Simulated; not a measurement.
## An inverse problem

Cell vectors (Å):

```
 1.6741 -2.3506  0.0000
 1.6741  2.3506  0.0000
 0.0000  0.0000  4.7278
```

| atom | a | b | c |
| --- | --- | --- | --- |
| Ta | 0.0000 | 0.5000 | 0.2649 |
| Ta | 0.5000 | 0.0000 | 0.7351 |
| X | 0.0000 | 0.0000 | 0.0000 |

Level of theory: LDA, all-electron LAPW, scalar-relativistic. k mesh 12×12×8, fine mesh 16×16×10, Fermi-Dirac smearing of 0.050 eV, lines of 0.25 eV, Drude damping 0.03 eV.

Independent-particle optical response of a crystal from Kohn-Sham bands on the fine mesh with a Drude term, no local fields or excitons; Cartesian axes as in the cell vectors.

| Property | Result |
| --- | --- |
| Fine mesh | 16, 16, 10 |
| Line width | 0.25 eV |
| Drude damping | 0.03 eV |
| Further gaussian width | 0.3 eV |

```csv
photon energy (eV),dielectric imag xx
0.8,19.85
1.6,19.42
2.4,19.72
3.2,16.62
4,13.71
4.8,18.7
5.6,12.89
6.4,6.47
7.2,5.02
8,5.63
8.8,4.79
9.6,3.79
10.4,3.74
11.2,3.49
12,2.57
12.8,1.89
13.6,1.73
14.4,1.94
15.2,1.97
16,2.04
16.8,1.46
17.6,0.93
18.4,0.71
19.2,0.74
20,0.66
20.8,0.63
21.6,0.65
22.4,0.68
23.2,0.78
24,0.44
24.8,0.27
```

Task: All X atoms are one element. Which one was computed?

Result: H; the crystal is Ta2H (C222, a database entry that needn't be its stable phase).

Keep in mind: these sums move with the mesh, by several per cent and more for small sheets; spectra summed at the mesh points alone; no spin-orbit coupling on heavy atoms.

Timing: the LDA band structure behind this (3 atoms in its input) took 17 min of wall time on 2 threads of Intel Xeon at 2.5 GHz (Skylake/Cascade Lake), with a peak memory of 1.5 GiB. Command: `dft run input.yaml --threads 2 --pin off --max-ram 6144MiB --backend cpu --events-out ev --progress --plain --runs-dir out`. The host was shared, so the time is rough. The program was a development build.
